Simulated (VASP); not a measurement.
# HfO2 (Fm-3m) in VASP: settings compared

Aim: see how the results for HfO2 move with the level of theory and the settings. Levels: PBE0, r2SCAN-EpsX, PBE, LDA. Tasks: band structure, evGW0 quasiparticle levels, equation of state.

All numbers are computed with VASP 6.6.1; they aren't measurements. Logs are shortened: lines on timing, memory, paths and dates and some standing lists are left out, and cuts for length are marked.

### 1 Starting point

The structure is cubic, space group Fm-3m (No. 225). The conventional cell has a = 5.115 Å, b = 5.115 Å, c = 5.115 Å, α = 90.00°, β = 90.00°, γ = 90.00°. Hf (site symmetry m-3m) is surrounded by 8 O at 2.21 Å. Around O (site symmetry -43m) lie 4 Hf at 2.21 Å.

Measurements of this composition are mostly on another form, of space group No. 14.

### 2 Band structure, PBE0

The input, POSCAR:

```
HfO2
1.0
    0.0000000000      2.5575000000      2.5575000000
    2.5575000000      0.0000000000      2.5575000000
    2.5575000000      2.5575000000      0.0000000000
Hf O
1 2
Direct
    0.0000000000      0.0000000000      0.0000000000
    0.7500000000      0.7500000000      0.7500000000
    0.2500000000      0.2500000000      0.2500000000
```

The input, INCAR.step1:

```
SYSTEM = HfO2
PREC = Accurate
ENCUT = 520
EDIFF = 1E-5
ISMEAR = 0
SIGMA = 0.02
LREAL = .False.
LASPH = .True.
NELM = 100
ALGO = Normal
ISIF = 2
LWAVE = .True.
LCHARG = .False.
LMAXMIX = 4
NBANDS = 18
GGA = PE
KPAR = 4
```

The input, INCAR.step2:

```
SYSTEM = HfO2
PREC = Accurate
ENCUT = 520
EDIFF = 1E-6
ISMEAR = 0
SIGMA = 0.02
LREAL = .False.
LASPH = .True.
NELM = 100
ALGO = Normal
ISIF = 2
LWAVE = .False.
LCHARG = .False.
LMAXMIX = 4
GGA = PE
LHFCALC = .True.
AEXX = 0.25
PRECFOCK = Fast
HFRCUT = -1
NBANDS = 18
ISTART = 1
KPAR = 4
```

The input, KPOINTS:

```
Automatic mesh
0
Gamma
  6 6 6
  0 0 0
```

The input, KPOINTS_OPT:

```
path GXWKGLUWLK,UX
12
line-mode
reciprocal
 0.0000000000  0.0000000000  0.0000000000  G
 0.5000000000  0.0000000000  0.5000000000  X

 0.5000000000  0.0000000000  0.5000000000  X
 0.5000000000  0.2500000000  0.7500000000  W

 0.5000000000  0.2500000000  0.7500000000  W
 0.3750000000  0.3750000000  0.7500000000  K

 0.3750000000  0.3750000000  0.7500000000  K
 0.0000000000  0.0000000000  0.0000000000  G

 0.0000000000  0.0000000000  0.0000000000  G
 0.5000000000  0.5000000000  0.5000000000  L

 0.5000000000  0.5000000000  0.5000000000  L
 0.6250000000  0.2500000000  0.6250000000  U

 0.6250000000  0.2500000000  0.6250000000  U
 0.5000000000  0.2500000000  0.7500000000  W

 0.5000000000  0.2500000000  0.7500000000  W
 0.5000000000  0.5000000000  0.5000000000  L

 0.5000000000  0.5000000000  0.5000000000  L
 0.3750000000  0.3750000000  0.7500000000  K

 0.6250000000  0.2500000000  0.6250000000  U
 0.5000000000  0.0000000000  0.5000000000  X
```

Potentials or basis: VASP PAW PBE potentials, release 64 (Hf_pv, O).

Started as:

```console
$ cat potpaw_PBE.64/Hf_pv/POTCAR potpaw_PBE.64/O/POTCAR > POTCAR
$ cp INCAR.step1 INCAR
$ mpirun -np 4 vasp_std > vasp.out
$ cp INCAR.step2 INCAR
$ mpirun -np 4 vasp_std > vasp.out
```

OUTCAR:

```text
SYSTEM = HfO2
   PREC = Accurate
   ENCUT = 520
   EDIFF = 1E-6
   ISMEAR = 0
   LREAL = .False.
   LASPH = .True.
   NELM = 100
   ISIF = 2
   GGA = PE
   LHFCALC = .True.
   AEXX = 0.25
   PRECFOCK = Fast
   ISTART = 1

 ion  position               nearest neighbor table
   1  0.000  0.000  0.000-   2 2.21   2 2.21   2 2.21   2 2.21   3 2.21   3 2.21   3 2.21   3 2.21

   2  0.750  0.750  0.750-   1 2.21   1 2.21   1 2.21   1 2.21
   3  0.250  0.250  0.250-   1 2.21   1 2.21   1 2.21   1 2.21

  LATTYP: Found a face centered cubic cell.
 ALAT       =     5.1150000000

  Lattice vectors:

 A1 = (   0.0000000000,   2.5575000000,   2.5575000000)
 A2 = (   2.5575000000,   0.0000000000,   2.5575000000)
 A3 = (   2.5575000000,   2.5575000000,   0.0000000000)

Analysis of symmetry for initial positions (statically):
=====================================================================
 Subroutine PRICEL returns:
 Original cell was already a primitive cell.

 Routine SETGRP: Setting up the symmetry group for a
 face centered cubic supercell.

 Subroutine GETGRP returns: Found 48 space group operations
 (whereof 48 operations were pure point group operations)
 out of a pool of 48 trial point group operations.

The static configuration has the point symmetry O_h .

Analysis of symmetry for dynamics (positions and initial velocities):
=====================================================================
 Subroutine PRICEL returns:
 Original cell was already a primitive cell.

 Routine SETGRP: Setting up the symmetry group for a
 face centered cubic supercell.

 Subroutine GETGRP returns: Found 48 space group operations
 (whereof 48 operations were pure point group operations)
 out of a pool of 48 trial point group operations.

The dynamic configuration has the point symmetry O_h .

 Subroutine INISYM returns: Found 48 space group operations
 (whereof 48 operations are pure point group operations),
 and found     1 'primitive' translations

----------------------------------------------------------------------------------------

                                     Primitive cell

  volume of cell :      33.4562

  direct lattice vectors                    reciprocal lattice vectors
     0.000000000  2.557500000  2.557500000    -0.195503421  0.195503421  0.195503421
     2.557500000  0.000000000  2.557500000     0.195503421 -0.195503421  0.195503421
     2.557500000  2.557500000  0.000000000     0.195503421  0.195503421 -0.195503421

  length of vectors
     3.616851186  3.616851186  3.616851186     0.338621859  0.338621859  0.338621859

  position of ions in fractional coordinates (direct lattice)
     0.000000000  0.000000000  0.000000000
     0.750000000  0.750000000  0.750000000
     0.250000000  0.250000000  0.250000000

  ion indices of the primitive-cell ions
   primitive index   ion index
                 1           1
                 2           2
                 3           3

----------------------------------------------------------------------------------------

 KPOINTS: Automatic mesh

Automatic generation of k-mesh.
 Grid dimensions read from file:
 generate k-points for:    6    6    6

 Generating k-lattice:

  Cartesian coordinates                     Fractional coordinates (reciprocal lattice)
    -0.032583904  0.032583904  0.032583904     0.166666667  0.000000000  0.000000000
     0.032583904 -0.032583904  0.032583904     0.000000000  0.166666667  0.000000000
     0.032583904  0.032583904 -0.032583904     0.000000000  0.000000000  0.166666667

  Length of vectors
     0.056436976  0.056436976  0.056436976

  Shift w.r.t. Gamma in fractional coordinates (k-lattice)
     0.000000000  0.000000000  0.000000000

 Subroutine IBZKPT returns following result:
 ===========================================

 Found     16 irreducible k-points:

 Following reciprocal coordinates:
            Coordinates               Weight
  0.000000  0.000000  0.000000      1.000000
  0.166667  0.000000  0.000000      8.000000
  0.333333  0.000000  0.000000      8.000000
  0.500000  0.000000  0.000000      4.000000
  0.166667  0.166667  0.000000      6.000000
  0.333333  0.166667  0.000000     24.000000
[... 8 lines left out ...]
 -0.333333  0.333333  0.166667     24.000000
 -0.333333  0.500000  0.166667     12.000000
   k-points           NKPTS =     16   k-points in BZ     NKDIM =    216   number of bands    NBANDS=     18
   number of dos      NEDOS =    301   number of ions     NIONS =      3
   total plane-waves  NPLWV =  21952
   dimension x,y,z NGX =    28 NGY =   28 NGZ =   28
   dimension x,y,z NGXF=    56 NGYF=   56 NGZF=   56
   ions per type =               1   2
   NGX,Y,Z   is equivalent  to a cutoff of  12.87, 12.87, 12.87 a.u.
   NGXF,Y,Z  is equivalent  to a cutoff of  25.74, 25.74, 25.74 a.u.
 SYSTEM =  HfO2
   PREC   = accura    normal or accurate (medium, high low for compatibility)
   ISTART =      1    job   : 0-new  1-cont  2-samecut
   ICHARG =      0    charge: 1-file 2-atom 10-const
   ISPIN  =      1    spin polarized calculation?
   LNONCOLLINEAR =      F non collinear calculations
   LSORBIT =      F    spin-orbit coupling
   LASPH  =      T    aspherical Exc in radial PAW
   ENCUT  =  520.0 eV  38.22 Ry    6.18 a.u.   6.72  6.72  6.72*2*pi/ulx,y,z
   NELM   =    100;   NELMIN=  2; NELMDL=  0     # of ELM steps
   EDIFF  = 0.1E-05   stopping-criterion for ELM
   LREAL  =      F    real-space projection
   EDIFFG = 0.1E-04   stopping-criterion for IOM
   NSW    =      0    number of steps for IOM
   IBRION =     -1    ionic relax: 0-MD 1-quasi-New 2-CG
   NFREE  =      0    steps in history (QN), initial steepest desc. (CG)
   ISIF   =      2    stress and relaxation
   ISYM   =      3    0-nonsym 1-usesym 2-fastsym
   POTIM  = 0.5000    time-step for ionic-motion
   TEBEG  =    0.0;   TEEND  =   0.0 temperature during run
   PSTRESS=    0.0 pullay stress
   NELECT =      22.0000    total number of electrons
   NUPDOWN=      -1.0000    fix difference up-down
   EMIN   =  10.00;   EMAX   =-10.00  energy-range for DOS
   EFERMI =   0.00;   METHOD = LEGACY
   ISMEAR =     0;   SIGMA  =   0.02  broadening in eV -4-tet -1-fermi 0-gaus
   EFERMI_NEDOS =   21; number of points for ismear=-14 and -15
   IALGO  =     38    algorithm
   IMIX   =      1    mixing-type and parameters
     AMIX     =   0.40;   BMIX     =  1.00
     AMIX_MAG =   1.60;   BMIX_MAG =  1.00
  volume/ion in A,a.u.               =      11.15        75.26
  Fermi-wavevector in a.u.,A,eV,Ry     =   1.423607  2.690227 27.574337  2.026657
  Thomas-Fermi vector in A             =   2.544186
   LORBIT       =      0    0 simple, 1 ext, 2 COOP (PROOUT), +10 PAW based schemes
   GGA     = PE    functional components
   LHFCALC =     T    Hartree Fock is set to
   PRECFOCK=fast      Normal, Fast or Accurate (Low or Medium for compatibility)
   ENCUT4O =  -1.0   cutoff for four orbital integrals eV
   NKREDX  =     1    reduce k-point grid by
   NKREDY  =     1    reduce k-point grid by
   NKREDZ  =     1    reduce k-point grid by
   AEXX    =    0.2500 exact exchange contribution
   HFSCREEN=    0.0000 screening length (either q_TF or 0.3 A-1)
   HFSCREENC=   0.0000 screening length for correlation (either q_TF or 0.3 A-1)
   ENCUTFOCK=  -1.0 apply spherical cutoff to Coloumb kernel
   IVDW    =     0    specifies the selected vdW correction
   LEPSILON=     F    determine dielectric tensor
   LRPA    =     F    only Hartree local field effects (RPA)
 non-spin polarized calculation
 Gauss-broadening in eV      SIGMA  =   0.02
  energy-cutoff  :      520.00
  volume of cell :       33.46
 maximum number of plane-waves:       934
  NGX = 16; NGY = 16; NGZ = 16

 number of electron      21.9999993 magnetization

 Free energy of the ion-electron system (eV)
  ---------------------------------------------------
  ext. energy  EPLUGINS =         0.00000000
  ---------------------------------------------------
  free energy    TOTEN  =       -38.32693917 eV

  energy without entropy =      -38.32693917  energy(sigma->0) =      -38.32693917

 E-fermi :   2.8156     XC(G=0):  -9.1884

 val. band max:        2.6457774503   @ k =   0.5000   0.5000   0.0000
 cond. band min:       8.6522191863   @ k =   0.5000   0.5000   0.0000
 fundamental gap:      6.0064417360
 Fermi energy:         2.8155678590

 k-point     1 :       0.0000    0.0000    0.0000
  band No.  band energies     occupation
      1     -28.7287      2.00000
      2     -28.7287      2.00000
      3     -28.7287      2.00000
      4     -17.6752      2.00000
      5     -14.6033      2.00000
      6      -3.0046      2.00000
[... 10 lines left out ...]
     17      15.4420      0.00000
     18      18.8582      0.00000

 k-point     2 :       0.1667    0.0000    0.0000
  band No.  band energies     occupation
      1     -28.8505      2.00000
      2     -28.7427      2.00000
      3     -28.7427      2.00000
      4     -17.3112      2.00000
      5     -14.8823      2.00000
      6      -2.7315      2.00000
[... 10 lines left out ...]
     17      14.9773      0.00000
     18      18.3295      0.00000

 k-point     3 :       0.3333    0.0000    0.0000
  band No.  band energies     occupation
      1     -29.0796      2.00000
      2     -28.7703      2.00000
      3     -28.7703      2.00000
      4     -16.6379      2.00000
      5     -15.2780      2.00000
      6      -2.1620      2.00000
[... 10 lines left out ...]
     17      14.5363      0.00000
     18      17.1605      0.00000

 k-point     4 :       0.5000    0.0000    0.0000
  band No.  band energies     occupation
      1     -29.1879      2.00000
      2     -28.7841      2.00000
      3     -28.7841      2.00000
      4     -16.4161      2.00000
      5     -15.3081      2.00000
      6      -1.8777      2.00000
[... 207 lines left out ...]
      4     -16.0252      2.00000
      5     -15.6069      2.00000
      6      -2.5900      2.00000
[... 10 lines left out ...]
     17      15.9193      0.00000
     18      18.5548      0.00000

 k-point    15 :      -0.3333    0.3333    0.1667
  band No.  band energies     occupation
      1     -29.0883      2.00000
      2     -28.9791      2.00000
      3     -28.8347      2.00000
      4     -15.8706      2.00000
      5     -15.5918      2.00000
      6      -2.5778      2.00000
[... 10 lines left out ...]
     17      16.7880      0.00000
     18      18.5882      0.00000

 k-point    16 :      -0.3333    0.5000    0.1667
  band No.  band energies     occupation
      1     -29.1282      2.00000
      2     -28.9536      2.00000
      3     -28.8643      2.00000
      4     -15.7892      2.00000
      5     -15.5806      2.00000
      6      -3.5493      2.00000
[... 10 lines left out ...]
     17      18.0414      0.00000
     18      18.8577      0.00000

------------------------ aborting loop because EDIFF is reached ----------------------------------------

  FORCE on cell =-STRESS in cart. coord.  units (eV):
  Direction    XX          YY          ZZ          XY          YZ          ZX
  --------------------------------------------------------------------------------------
  -------------------------------------------------------------------------------------
  Total       -2.7595293     -2.7595293     -2.7595293      0.0000000      0.0000000      0.0000000
  in kB     -132.1504556   -132.1504556   -132.1504556      0.0000000      0.0000000      0.0000000
  external PRESSURE =    -132.1504556 kB  Pullay stress =       0.0000000 kB

 VOLUME and BASIS-vectors are now :
 -----------------------------------------------------------------------------
  energy-cutoff  :      520.00
  volume of cell :       33.46
      direct lattice vectors                 reciprocal lattice vectors
     0.000000000  2.557500000  2.557500000    -0.195503421  0.195503421  0.195503421
     2.557500000  0.000000000  2.557500000     0.195503421 -0.195503421  0.195503421
     2.557500000  2.557500000  0.000000000     0.195503421  0.195503421 -0.195503421

 POSITION                                       TOTAL-FORCE (eV/Angst)
 -----------------------------------------------------------------------------------
      0.00000      0.00000      0.00000        -0.000000      0.000000      0.000000
      3.83625      3.83625      3.83625        -0.000000     -0.000000     -0.000000
      1.27875      1.27875      1.27875         0.000000      0.000000      0.000000
 -----------------------------------------------------------------------------------
    total drift:                               -0.000000     -0.000000     -0.000000

  FREE ENERGIE OF THE ION-ELECTRON SYSTEM (eV)
  ---------------------------------------------------
  free  energy   TOTEN  =       -38.3269391710 eV

  energy  without entropy=      -38.3269391710  energy(sigma->0) =      -38.32693917
```

It took 28 min on 4 MPI ranks of Intel Xeon Platinum 8488C (Sapphire Rapids), shared host; peak memory 0.23 GiB.

What came out:

| Property | Result |
| --- | --- |
| Free energy | -38.3269 eV |
| Pressure | -13.2 GPa |
| Band gap on the k mesh | 6.01 eV, direct |
| Band gap along the path | 6.01 eV, direct |

Levels at the corners of the path, in eV from the valence-band top:
| point | band 9 | band 10 | band 11 | band 12 | band 13 | band 14 |
| --- | --- | --- | --- | --- | --- | --- |
| Γ | -0.66 | -0.66 | -0.66 | 6.14 | 6.14 | 7.89 |
| X | -1.62 | -1.62 | 0.00 | 6.01 | 7.86 | 8.79 |
| X | -1.62 | -1.62 | 0.00 | 6.01 | 7.86 | 8.79 |
| W | -2.76 | -1.47 | -0.22 | 7.08 | 7.49 | 9.25 |
| W | -2.76 | -1.47 | -0.22 | 7.08 | 7.49 | 9.25 |
| K | -2.37 | -1.42 | -0.35 | 6.55 | 7.77 | 9.10 |
| K | -2.37 | -1.42 | -0.35 | 6.55 | 7.77 | 9.10 |
| Γ | -0.66 | -0.66 | -0.66 | 6.14 | 6.14 | 7.89 |
| Γ | -0.66 | -0.66 | -0.66 | 6.14 | 6.14 | 7.89 |
| L | -2.91 | -2.00 | -2.00 | 6.89 | 6.89 | 9.16 |
| L | -2.91 | -2.00 | -2.00 | 6.89 | 6.89 | 9.16 |
| U | -2.37 | -1.42 | -0.35 | 6.55 | 7.77 | 9.10 |
| U | -2.37 | -1.42 | -0.35 | 6.55 | 7.77 | 9.10 |
| W | -2.76 | -1.47 | -0.22 | 7.08 | 7.49 | 9.25 |
| W | -2.76 | -1.47 | -0.22 | 7.08 | 7.49 | 9.25 |
| L | -2.91 | -2.00 | -2.00 | 6.89 | 6.89 | 9.16 |
| L | -2.91 | -2.00 | -2.00 | 6.89 | 6.89 | 9.16 |
| K | -2.37 | -1.42 | -0.35 | 6.55 | 7.77 | 9.10 |
| U | -2.37 | -1.42 | -0.35 | 6.55 | 7.77 | 9.10 |
| X | -1.62 | -1.62 | 0.00 | 6.01 | 7.86 | 8.79 |

Caveat: the PAW data sets were made with another functional, which shifts forces and pressure a little; spin-orbit coupling is left out, which moves the levels of the heavy elements.

### 3 Band structure, r2SCAN-EpsX

POSCAR is that of step 2.

The input, INCAR.step1:

```
SYSTEM = HfO2
PREC = Accurate
ENCUT = 520
EDIFF = 1E-8
ISMEAR = 0
SIGMA = 0.02
LREAL = .False.
LASPH = .True.
NELM = 100
ALGO = Normal
ISIF = 2
LWAVE = .False.
LCHARG = .False.
LMAXMIX = 4
GGA = PE
LEPSILON = .True.
KPAR = 4
```

The input, KPOINTS.step1:

```
Automatic mesh
0
G
  10 10 10
  0 0 0
```

The input, INCAR.step2:

```
SYSTEM = HfO2
PREC = Accurate
ENCUT = 520
EDIFF = 1E-5
ISMEAR = 0
SIGMA = 0.02
LREAL = .False.
LASPH = .True.
NELM = 100
ALGO = Normal
ISIF = 2
LWAVE = .True.
LCHARG = .False.
LMAXMIX = 4
NBANDS = 18
GGA = PE
KPAR = 4
```

The input, KPOINTS.step2:

```
Automatic mesh
0
Gamma
  6 6 6
  0 0 0
```

The input, INCAR.step3:

```
SYSTEM = HfO2
PREC = Accurate
ENCUT = 520
EDIFF = 1E-6
ISMEAR = 0
SIGMA = 0.02
LREAL = .False.
LASPH = .True.
NELM = 100
ALGO = Normal
ISIF = 2
LWAVE = .False.
LCHARG = .False.
LMAXMIX = 4
METAGGA = R2SCAN
LHFCALC = .True.
AEXX = 0.1897
LMIXTAU = .True.
PRECFOCK = Fast
HFRCUT = -1
NBANDS = 18
ISTART = 1
KPAR = 4
```

The input, KPOINTS.step3:

```
Automatic mesh
0
Gamma
  6 6 6
  0 0 0
```

KPOINTS_OPT is that of step 2.

Potentials or basis: VASP PAW PBE potentials, release 64 (Hf_pv, O).

Started as:

```console
$ cat potpaw_PBE.64/Hf_pv/POTCAR potpaw_PBE.64/O/POTCAR > POTCAR
$ cp INCAR.step1 INCAR
$ cp KPOINTS.step1 KPOINTS
$ mpirun -np 4 vasp_std > vasp.out
$ cp INCAR.step2 INCAR
$ cp KPOINTS.step2 KPOINTS
$ mpirun -np 4 vasp_std > vasp.out
$ cp INCAR.step3 INCAR
$ cp KPOINTS.step3 KPOINTS
$ mpirun -np 4 vasp_std > vasp.out
```

Run time: 26 min. Hardware: 4 MPI ranks of Intel Xeon Platinum 8488C (Sapphire Rapids), shared host; peak memory 0.28 GiB.

The run converged. Its results:

```
Free energy             : -67.7256 eV
Pressure                : -15.5 GPa
Band gap on the k mesh  : 5.82 eV, direct
Band gap along the path : 5.82 eV, direct
```

Levels at the corners of the path, in eV from the valence-band top:
```tsv
point	band 7	band 8	band 9	band 10	band 11	band 12	band 13	band 14	band 15	band 16
Γ	-5.60	-5.60	-0.67	-0.67	-0.67	5.97	5.97	7.79	12.57	12.57
X	-3.75	-3.75	-1.60	-1.60	0.00	5.82	7.63	8.61	10.19	10.19
X	-3.75	-3.75	-1.60	-1.60	0.00	5.82	7.63	8.61	10.19	10.19
W	-5.29	-2.75	-2.75	-1.45	-0.22	6.85	7.28	9.06	9.06	10.35
W	-5.29	-2.75	-2.75	-1.45	-0.22	6.85	7.28	9.06	9.06	10.35
K	-4.27	-3.58	-2.34	-1.41	-0.35	6.34	7.54	8.91	9.54	10.48
K	-4.27	-3.58	-2.34	-1.41	-0.35	6.34	7.54	8.91	9.54	10.48
Γ	-5.60	-5.60	-0.67	-0.67	-0.67	5.97	5.97	7.79	12.57	12.57
Γ	-5.60	-5.60	-0.67	-0.67	-0.67	5.97	5.97	7.79	12.57	12.57
L	-4.48	-3.23	-2.91	-2.00	-2.00	6.68	6.68	8.96	11.13	11.50
L	-4.48	-3.23	-2.91	-2.00	-2.00	6.68	6.68	8.96	11.13	11.50
U	-4.27	-3.58	-2.34	-1.41	-0.35	6.34	7.54	8.91	9.54	10.48
U	-4.27	-3.58	-2.34	-1.41	-0.35	6.34	7.54	8.91	9.54	10.48
W	-5.29	-2.75	-2.75	-1.45	-0.22	6.85	7.28	9.06	9.06	10.35
W	-5.29	-2.75	-2.75	-1.45	-0.22	6.85	7.28	9.06	9.06	10.35
L	-4.48	-3.23	-2.91	-2.00	-2.00	6.68	6.68	8.96	11.13	11.50
L	-4.48	-3.23	-2.91	-2.00	-2.00	6.68	6.68	8.96	11.13	11.50
K	-4.27	-3.58	-2.34	-1.41	-0.35	6.34	7.54	8.91	9.54	10.48
U	-4.27	-3.58	-2.34	-1.41	-0.35	6.34	7.54	8.91	9.54	10.48
X	-3.75	-3.75	-1.60	-1.60	0.00	5.82	7.63	8.61	10.19	10.19
```

Caveat: so large a pressure means that the cell lies far from this level's equilibrium, or that cutoff or potentials fall short; the potentials were made for another functional, which shifts forces and pressure; spin-orbit coupling is left out, which moves the levels of the heavy elements.

(Part 1 of 2 ends here.)
